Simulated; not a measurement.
# PbI2: the band gap up the ladder of functionals

An exercise on one series of results from a longer session: the logs are not shown, and one member is left open.

The runs shown are made with an electronic-structure code. PAW datasets, plane waves. (Simulation; spin polarisation is off.)

## The cell

The cell was relaxed beforehand with r2SCAN+rVV10.

Space group P6_3mc (No. 186), hexagonal; conventional cell a = 4.561 Å, c = 14.130 Å, 42.43 Å³ an atom. Around Pb lie 6 I at 3.24 Å; around I lie 3 Pb at 3.24 Å.

The structure in full:

```
CELL_PARAMETERS angstrom
4.56145 0.00000 0.00000
-2.28072 3.95033 0.00000
0.00000 0.00000 14.12968
ATOMIC_POSITIONS crystal
Pb 0.33333 0.66667 0.00002
Pb 0.66667 0.33333 0.50002
I 0.33333 0.66667 0.36686
I 0.66667 0.33333 0.86686
I 0.00000 0.00000 0.63312
I 0.00000 0.00000 0.13312
```

The first run:

Contents of input.yaml:

```yaml
crystal:
  lattice:
    - [4.5614484119, 0.0, 0.0]
    - [-2.280724206, 3.9503302027, 0.0]
    - [0.0, 0.0, 14.1296794374]
  atoms:
    - { symbol: Pb, position: [0.3333333333, 0.6666666667, 2.29618e-05] }
    - { symbol: Pb, position: [0.6666666667, 0.3333333333, 0.5000229618] }
    - { symbol: I, position: [0.3333333333, 0.6666666667, 0.3668611698] }
    - { symbol: I, position: [0.6666666667, 0.3333333333, 0.8668611698] }
    - { symbol: I, position: [0.0, 0.0, 0.6331158684] }
    - { symbol: I, position: [0.0, 0.0, 0.1331158684] }
kpoints:
  mp_grid: { grid: [6, 6, 2] }
  band_path:
    path:
      - [[0.0, 0.0, 0.0], [0.5, -6.423661297863e-17, 6.39645792039e-19], [0.3333333333333, 0.3333333333333, 4.264305280228e-19], [0.0, 0.0, 0.0], [1.414893692944e-36, -1.056865665689e-36, 0.5], [0.5, -6.425335812699e-17, 0.5], [0.3333333333333, 0.3333333333333, 0.5], [1.414893692944e-36, -1.056865665689e-36, 0.5]]
      - [[0.5, -6.425335812699e-17, 0.5], [0.5, -6.423661297863e-17, 6.39645792039e-19]]
      - [[0.3333333333333, 0.3333333333333, 0.5], [0.3333333333333, 0.3333333333333, 4.264305280228e-19]]
    npoints: 10
hamiltonian:
  xc: pbe
scf:
  occupations: { method: fermi_dirac, width: 0.02 }
  n_extra_bands: 5
output:
  forces: true
  stress: true
  eigenvalues: true
```

Started as:

```console
$ dft run input.yaml --threads 2 --pin off --max-ram 20275MiB --backend cpu --events-out ev --progress --plain --runs-dir out
```

Steps of the session up to this table: PBE bands along the symmetry lines; Single point with r2SCAN; HSE06; PBE+SOC at the same geometry; PBE0; LDA at the same geometry; Single point with DDH-PBE0; Hartree-Fock at the same geometry.

One of the session's tables, all rows but one given; the rest of the session is left out.

| level | gap (eV) |
| --- | --- |
| PBE | 2.24 |
| r2SCAN | 2.64 |
| HSE06 | 2.94 |
| PBE+SOC | 1.44 |
| PBE0 | 3.58 |
| LDA | 2.06 |
| DDH-PBE0 | ? |
| Hartree-Fock | 8.09 |

Q: Estimate the row for DDH-PBE0 from the others.

As computed: gap (eV): 3.12. In the column «gap (eV)» it lies between HSE06 (2.94) and PBE0 (3.58).

In words: The gap runs from 1.44 eV (PBE+SOC) to 8.09 eV (Hartree-Fock). PBE reaches 76 % of the HSE06 value, and r2SCAN 90 %. PBE0 lies 0.64 eV above HSE06, which differs from it by screening the long-range exchange.

Limits of these values: Warnings in the runs' records: stress exchange threshold loose, stress scf threshold loose.

Cost: 8 timed runs behind this (inputs of 6 atoms) took 7.5 s to 2.5 min of wall time each (median 69 s), on 2 threads of AMD EPYC 7R13 (Zen 3), plus one NVIDIA H100 GPU for 5 of the runs. For example: LDA single point, 7.5 s on 2 threads; r2SCAN single point, 18 s on 2 threads; PBE band structure, 23 s on 2 threads; HSE06 single point, 1.9 min on one NVIDIA H100 GPU, with 2 threads; PBE0 single point, 2 min on one NVIDIA H100 GPU, with 2 threads. This isn't a like-for-like benchmark. The hosts were shared, so the times are rough. The program was a development build.
